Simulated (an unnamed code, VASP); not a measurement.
**One calculation of Cr, two programs**

```xyz
2
Lattice="2.6454 0.0000 0.0000 0.0000 2.6454 0.0000 0.0000 0.0000 2.9448" Properties=species:S:1:pos:R:3 pbc="T T T"
Cr    0.0000    0.0000    0.0000
Cr    1.3227    1.3227    1.4724
```

Change from the starting cell: biaxial strain in the a-b plane, c and atoms relaxed: -6.0 %.

Alike in both runs: functional PBEsol; k mesh 14 × 14 × 14; occupations gaussian, width 0.1 eV; no spin polarisation.

The unnamed code relaxed the structure, and its values are those at the end. VASP's run is a single point on that final structure, the one shown.

```csv
,VASP,unnamed code
version,VASP 6.6.1,unnamed code
potentials or method,"VASP PAW PBE potentials, release 64 (Cr_pv)","scalar-relativistic, plane waves, PAW"
plane-wave cutoff (eV),520,420
valence electrons in the cell,24,28
```

|  | VASP | unnamed code | unnamed code less VASP |
| --- | --- | --- | --- |
| gap on the k mesh at the Fermi level (eV) | none | none | - |
| pressure (GPa) | 27.5 | 28.0 | +0.55 |

A gap of «none» marks a metal or a gap that the smearing closes. The two sets of potentials don't hold the same shells in valence.

Caveats: so large a pressure means that the cell lies far from this level's equilibrium, or that cutoff or potentials fall short (VASP); the potentials were made for another functional, which shifts forces and pressure (VASP); the run has no spin polarisation. Spin polarisation is off, so any magnetic state and its effect on volume and gap are missing.

Cost of the runs:

|  | unnamed code | VASP |
| --- | --- | --- |
| wall time | 78 s | not given |
| run on | 1 thread | 1 core |
| processor | not recorded | Intel Xeon 6975P-C (Granite Rapids) |
| launch command | `dft run input.yaml --threads 1 --pin off --max-ram 1331MiB --backend cpu --events-out ev --progress --plain --runs-dir out` | `mpirun -np 1 vasp_std > vasp.out` |

Each run was timed once on a host shared with other jobs, which can slow it. The unnamed code's time covers its whole relaxation, of 7 steps. The unnamed code was a development build. These times show the scale of the cost.
